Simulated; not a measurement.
Runs of the program on InPt3 (Yixunite). Symmetry: Pm-3m, No. 221, cubic system. The conventional cell has a = 3.988 Å, b = 3.988 Å, c = 3.988 Å, α = 90.00°, β = 90.00°, γ = 90.00°. Pt (site symmetry 4/mmm) is surrounded by 8 Pt at 2.82 Å and 4 In at 2.82 Å. In (site symmetry m-3m) has 12 Pt at 2.82 Å as nearest neighbours.

```tsv
task	level	cutoff (eV)	basis error allowed	pressure (GPa)
single point	PBEsol	260	0.001 eV/atom	0.9
band structure	LDA	241	0.002 eV/atom	(a)
band structure	r2SCAN	241	0.002 eV/atom	4.6
band structure	PBEsol	241	0.002 eV/atom	0.9
```

Alike in all rows: potentials or basis all-electron LAPW, scalar-relativistic; no spin polarisation; cell as given; k mesh 7 × 7 × 7; smearing fermi-dirac 0.05 eV.

**Question.** Estimate the missing entries.

**Answer.** (a) -4.1.

Not every run made on this cell is shown here.

Time and hardware: 4 timed runs behind this (inputs of 4 atoms) needed 24 to 28 s of wall time each, on 2 threads of AMD EPYC 7R13 (Zen 3) or Arm Neoverse V2. The hosts were shared, and the program was a development build.
